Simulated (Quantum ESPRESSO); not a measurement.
## InP: band structure with PBE

Crystal: InP.

```
In P
1.0
     4.16811    0.00000    0.00000
    -2.08406    3.60969    0.00000
     0.00000    0.00000    6.83999
In P
2 2
Direct
  0.33333 0.66667 0.00020
  0.66667 0.33333 0.50020
  0.33333 0.66667 0.37480
  0.66667 0.33333 0.87480
```

Measurements of this composition are mostly on another form, of space group No. 216.

* Program: Quantum ESPRESSO 7.5
* Task: band structure
* Functional: PBE
* Potentials or basis: PseudoDojo 0.4.1 SR PBE standard
* Cutoff: 952 eV
* Density cutoff: 3810 eV
* k mesh: 7 × 7 × 4
* Occupations: fermi-dirac, width 0.05 eV
* Spin: no spin polarisation
* Mixing beta: 0.5
* Most SCF iterations: 120
* SCF threshold: 8e-10 Ry

- Pressure: 1.8 GPa
- Band gap on the k mesh: 0.65 eV, direct
- Band gap along the path: 0.65 eV, direct

Levels at the corners of the path, in eV from the valence-band top:
```
point  band 15  band 16  band 17  band 18  band 19  band 20  band 21  band 22
    Γ    -1.00    -0.10     0.00     0.00     0.65     1.19     3.96     3.96
    M    -3.42    -2.27    -1.91    -0.98     1.86     2.51     3.67     4.77
    K    -3.80    -2.49    -2.49    -2.26     2.63     4.23     4.23     6.25
    Γ    -1.00    -0.10     0.00     0.00     0.65     1.19     3.96     3.96
    A    -0.55    -0.55    -0.55    -0.55     1.76     1.76     4.55     4.55
    L    -1.77    -1.77    -1.72    -1.72     1.76     1.76     3.31     3.31
    H    -3.17    -3.17    -1.42    -1.42     2.52     2.52     4.68     4.68
    A    -0.55    -0.55    -0.55    -0.55     1.76     1.76     4.55     4.55
    L    -1.77    -1.77    -1.72    -1.72     1.76     1.76     3.31     3.31
    M    -3.42    -2.27    -1.91    -0.98     1.86     2.51     3.67     4.77
    K    -3.80    -2.49    -2.49    -2.26     2.63     4.23     4.23     6.25
    H    -3.17    -3.17    -1.42    -1.42     2.52     2.52     4.68     4.68
```

Run time: 5.1 min on 1 thread of Arm Neoverse V2, with other jobs on the host, peak memory 0.21 GiB.

Caveat: some levels on the path didn't converge; spin-orbit coupling is left out, which moves the levels of the heavy elements. As with any semilocal functional, this PBE gap is likely too small.
